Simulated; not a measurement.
## Computed properties of YCo5

```xyz
6
Lattice="4.9420 0.0000 0.0000 -2.4710 4.2799 0.0000 0.0000 0.0000 3.9760" Properties=species:S:1:pos:R:3 pbc="T T T"
Y     0.0000    0.0000    0.0000
Co    0.0000    2.8533    0.0000
Co    2.4710    1.4266    0.0000
Co    2.4710    0.0000    1.9880
Co    1.2355    2.1399    1.9880
Co   -1.2355    2.1399    1.9880
```

Atom numbers follow the list: Y1, Co2, Co3, Co4, Co5, Co6.

Conventional cell: a = 4.942 Å, b = 4.942 Å, c = 3.976 Å, α = 90.00°, β = 90.00°, γ = 120.00°. Y (atom 1) is surrounded by 18 Co at 2.85 to 3.17 Å. Co (atom 2) is surrounded by 6 Co at 2.45 Å. Co (atom 4) is surrounded by 8 Co at 2.45 to 2.47 Å.

The cell is COD entry 1524434, as deposited and not checked against the literature; nothing was relaxed.

The magnetic state is the one reached from the start moments; no search over orders was made, so it needn't be the ground state.

Methods: DFT, PBE, all-electron LAPW, scalar-relativistic; DFT, PBE, PAW with the program's default frozen-core files, scalar-relativistic; DFT, PBE, all-electron PAW with datasets made for the crystal, scalar-relativistic.

For LAPW: a Γ-centred 8×8×9 k mesh, Fermi–Dirac smearing of 0.03 eV, basis error target 1 meV/atom, spin-polarised from start moments Co2 2, Co3 2, Co4 2, Co5 2, Co6 2 μB. PAW takes a cutoff of 420 eV at this cell. The crystal-made all-electron datasets (AE datasets) take a cutoff of 320 eV at this cell. The runs share mesh, smearing and spin set-up. Values come from LAPW unless marked.

| Property | Result |
| --- | --- |
| Density of states at the Fermi level (0.2 eV bin) | 9.83 states/eV per cell |
| Volume per atom | 14.02 Å³ |

Task: Give the computed value. Band gap.

Result: none: bands cross the Fermi level, a metal.

Task: Moment of the cell: what does the calculation give?

Result: 7.24 μB.

Task: Predict this quantity. Löwdin charges (with 1.03 e of the cell spilling out of the atomic basis, so their sizes and signs hang on that basis).

Result: Y1 -0.22, Co2 0.27, Co4 0.24 e.

Task: Predict this quantity. Bader charges (from the PAW run).

Result: Y1 +1.59, Co2 -0.33, Co4 -0.31 e.

Task: Moments in the spheres: what does the calculation give?

Result: Y1 -0.16, Co2 1.57, Co4 1.61 μB.

Task: Stress xx, yy, zz (compression positive): what does the calculation give?

Result: -2.00, -2.00, -2.89 GPa.

Task: Predict this quantity. Pressure at this cell.

Result: -2.30 GPa.

Task: Predict this quantity. Contact hyperfine fields (crystal-made datasets).

Result: Y1 -13.3, Co2 -10.9, Co4 -18.0 T, core polarisation included, positive along the moment of the spin-up electrons.

Run times: 3 timed runs behind this (inputs of 6 atoms) took 65 s to 4 min of wall time each, on 2 threads (processor not recorded). The program was a development build.
